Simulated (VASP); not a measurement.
# Plane-wave cutoff (eV) for one kind of calculation, how far the need varies

VASP 6.6.1, band structure. Wanted: band energies at the path's corners within 0.1 eV; smallest gap over path and mesh within 0.05 eV.

How a row was found: one setting at a time is tightened, the rest of the input stays as it is, and the loosest value from which all tighter runs agree with the tightest within half of the tolerance is taken.

| Material | Functional | Band energies at the path's corners: plane-wave cutoff (eV) | Smallest gap over path and mesh: plane-wave cutoff (eV) |
|---|---|---|---|
| ZrSe₂ (P-3m1) | AM05 | 230 | ≤ 180 |
| Si (P6_3/mmc) | PBEsol | 240 | ≤ 200 |
| AgBr (Fm-3m) | PBEsol | 250 | 250 |
| KCl (Pm-3m) | TPSS | 260 | 260 |
| GaN (P6_3mc) | PBE | 400 | 400 |
| BaF₂ (Fm-3m) | PBE | 400 | 400 |
| BN (F-43m) | TPSS | 460 | 460 |
| LiH (Fm-3m) | PBEsol | 500 | 500 |

A ≤ means that even the loosest run tried was enough; a > means that the value before the tightest run was still off, so the need isn't settled.

Run times: 8 timed runs behind this (inputs of 2 to 4 atoms) took 7.7 to 52 min of wall time each (median 17 min), on one MPI rank of various AMD EPYC and Intel Xeon processors. The hosts were shared with other jobs, which can slow a run.
